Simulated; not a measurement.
A 5-atom cell of BaCd2P2 (P-3m1) from a materials database, relaxed with r2SCAN. It is trigonal, P-3m1 (No. 164); conventional cell a = 4.424 Å, c = 7.597 Å, 25.76 Å³ an atom. Ba has 6 P at 3.26 Å; Cd has 4 P at 2.67–2.76 Å; P has 4 Cd at 2.67–2.76 Å and 3 Ba at 3.26 Å.

The axes x, y and z are those of this cell:
```xyz
5
Lattice="4.4242 0.0000 0.0000 -2.2121 3.8315 0.0000 0.0000 0.0000 7.5972" Properties=species:S:1:pos:R:3 pbc="T T T"
Ba    0.0000    0.0000    0.0000
Cd    2.2121    1.2772    2.8069
Cd    0.0000    2.5543    4.7903
P     2.2121    1.2772    5.5652
P     0.0000    2.5543    2.0319
```

Unstrained: PBE gives an indirect gap of 0.769 eV, from Γ to A; the least direct gap is 0.778 eV at Γ. Least and direct gap differ so little that the kind isn't settled. The lowest empty level at Γ lies only 10 meV higher, so the place of the conduction bottom isn't settled. r2SCAN gives an indirect gap of 1.119 eV, from Γ to A; the least direct gap is 1.219 eV at Γ. HSE06 gives a direct gap of 1.479 eV at Γ. The lowest empty level at A lies only 24 meV higher, so the place of the conduction bottom isn't settled. Meshes: PBE 6×6×4, r2SCAN 6×6×4, HSE06 6×6×2. Strains are changes of length per length. After each strain the atoms were relaxed again with r2SCAN in this cell and within any symmetry left, so distortions that break it or need a larger cell weren't tested; points keep the names that they have in the unstrained zone. The values are computed, spin-unpolarised, and not measurements.

Task: Estimate what biaxial -4.74 % in x and y, z held does to the gap.

Result: PBE: the gap goes from 0.769 to 0.758 eV (-0.010 eV); the edges move from Γ → A to Γ → L; with r2SCAN the top three valence levels at Γ, grouped 2+1 from the top over 104 meV, become 2+1 over 385 meV. r2SCAN: the gap goes from 1.119 to 1.021 eV (-0.098 eV); the edges move from Γ → A to Γ → L. HSE06: the gap goes from 1.479 to 1.333 eV (-0.146 eV); the edges move from Γ to Γ → L. The r2SCAN energy rises by 57.0 meV an atom.

Task: Estimate what epitaxial +0.4 % in the xy plane, free normal strain -0.23 % does to the gap.

Result: PBE: the gap goes from 0.769 to 0.735 eV (-0.034 eV); with r2SCAN the top three valence levels at Γ, grouped 2+1 from the top over 104 meV, become 2+1 over 79 meV. r2SCAN: the gap goes from 1.119 to 1.082 eV (-0.036 eV). HSE06: the gap goes from 1.479 to 1.466 eV (-0.013 eV). The r2SCAN energy rises by 0.3 meV an atom.

Task: Estimate what uniaxial +4.31 % along x, other directions held does to the gap.

Result: PBE: the gap goes from 0.769 to 0.550 eV (-0.219 eV); with r2SCAN the top three valence levels at Γ, grouped 2+1 from the top over 104 meV, become 1+1+1 over 125 meV. r2SCAN: the gap goes from 1.119 to 0.875 eV (-0.243 eV). HSE06: the gap goes from 1.479 to 1.247 eV (-0.232 eV). The r2SCAN energy rises by 14.9 meV an atom.

The runs are scalar-relativistic, without spin-orbit coupling.

The meshes of the hybrids are coarse, so their gaps aren't converged to the digits shown.

The splittings at Γ are without spin-orbit coupling, which regroups them where it is of like size.

Wall time of the runs with 5 atoms in the input: PBE single point (4 runs), 2.5 to 4.8 s each; r2SCAN single point (4 runs), 5.3 to 9.1 s each; HSE06 single point (4 runs), 76 s to 2.1 min each. They ran on 4 threads of Arm Neoverse V1. Launch command: `dft run input.yaml --threads 4 --pin off --max-ram 4608MiB --backend cpu --events-out ev --progress --plain --runs-dir out`. This isn't a like-for-like benchmark. The hosts were shared, so the times are rough. The program was a development build.
